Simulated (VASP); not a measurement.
Runs of VASP 6.6.1 on EuMg2Bi2. The structure is trigonal, space group P-3m1 (No. 164). The conventional cell has a = 4.772 Å, b = 4.772 Å, c = 7.837 Å, α = 90.00°, β = 90.00°, γ = 120.00°. Around Bi (site symmetry 3m) lie 4 Mg at 2.92 to 2.96 Å. Eu (site symmetry -3m) has 6 Bi at 3.38 Å as nearest neighbours. Mg (site symmetry 3m) has 4 Bi at 2.92 to 2.96 Å as nearest neighbours. 

| task | level | U | k mesh | smearing | further INCAR settings | gap on the mesh (eV) | pressure (GPa) | moment (μB) | largest force (eV/Å) |
| --- | --- | --- | --- | --- | --- | --- | --- | --- | --- |
| density of states | r2SCAN+U | Eu f U = 5 eV | 5 × 5 × 3 | tetrahedron | ALGO = Normal; EDIFF = 1e-06 | 0.82 | (a) | 7.00 | 0.05 |
| density of states | r2SCAN+U | Eu f U = 4 eV | 5 × 5 × 3 | tetrahedron | ALGO = Normal; EDIFF = 1e-06 | 0.75 | 0.7 | 7.00 | 0.04 |
| single point | PBE | - | 7 × 7 × 4 | fermi-dirac 0.05 eV | ALGO = Normal; EDIFF = 1e-07 | (b) | 1.0 | 7.00 | 0.17 |
| density of states | r2SCAN+U | Eu f U = 8 eV | 5 × 5 × 3 | tetrahedron | ALGO = Normal; EDIFF = 1e-06 | 0.94 | 0.9 | 7.00 | 0.09 |
| density of states | r2SCAN+U | Eu f U = 2 eV | 5 × 5 × 3 | tetrahedron | ALGO = Normal; EDIFF = 1e-06 | 0.51 | 0.5 | 7.00 | 0.02 |

Alike in all rows: potentials or basis VASP PAW PBE potentials, release 64 (Bi_d, Eu, Mg); spin collinear, ferromagnetic start; cell as given; cutoff (eV) 520.

Problem. Fill in the values left out.

Solution. (a) 0.8; (b) none.

Caveats: the PAW data sets were made with another functional, which shifts forces and pressure a little (some runs); spin-orbit coupling is left out, which as a rule narrows the gap of such compounds by several tenths of an eV (some runs); an odd mesh through Γ misses points on the zone boundary, where band edges often lie (some runs); spin-orbit coupling is left out, which moves the levels of the heavy elements (some runs); without U or exact exchange the f levels are misplaced, which can close gaps and shift moments and volumes (some runs).

A k mesh can miss the band edges, and the runs leave out spin-orbit coupling on Bi, Eu.

Cost: 5 timed runs behind this (inputs of 5 atoms) took 6.5 to 8.5 min of wall time each (median 7.6 min), on one MPI rank of AMD EPYC 9R45 (Zen 5) or Intel Xeon Platinum 8259CL (Skylake/Cascade Lake). Among them: PBE single point, 7.6 min. Launch command: `mpirun -np 1 vasp_std > vasp.out`. The hosts were shared with other jobs, which can slow a run.
